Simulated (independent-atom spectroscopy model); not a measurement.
CaCdC₂O₆: electron backscattering and penetration

Material: CaCdC₂O₆, density 3.656 g/cm³ (from a DFT-relaxed cell). Simulated by single-scattering Monte Carlo in a thick homogeneous target (6000 tracks per energy, so values carry statistical noise): Dirac partial-wave elastic cross sections of free atoms and continuous slowing down by the Joy-Luo formula, without straggling or secondary electrons. Tracks are followed down to 3 % of the beam energy or 100 eV, whichever is larger.

Input settings:

```yaml
task: "sem"
elements: ["Ca", "Cd", "C", "O"]
counts: [1, 1, 2, 6]
density: 3.656   # g/cm^3
beam_energy: [3, 7, 20]   # keV
tilt: 70   # deg
```

Beam tilt 70° from the normal.

| beam (keV) | backscatter coefficient | mean exit energy / beam energy | depth holding 99 % of tracks (nm) | median deposition depth (nm) | radius holding 90 % of exits (nm) |
| --- | --- | --- | --- | --- | --- |
| 3 | 0.50 | 0.74 | 90 | 20 | 65 |
| 7 | 0.53 | 0.78 | 350 | 82 | 240 |
| 20 | 0.53 | 0.79 | 2100 | 520 | 1400 |

Run: 0.68 s of CPU time on 1 thread of Intel(R) Xeon(R) Processor @ 2.60GHz (shared host), peak memory 0.87 GiB.
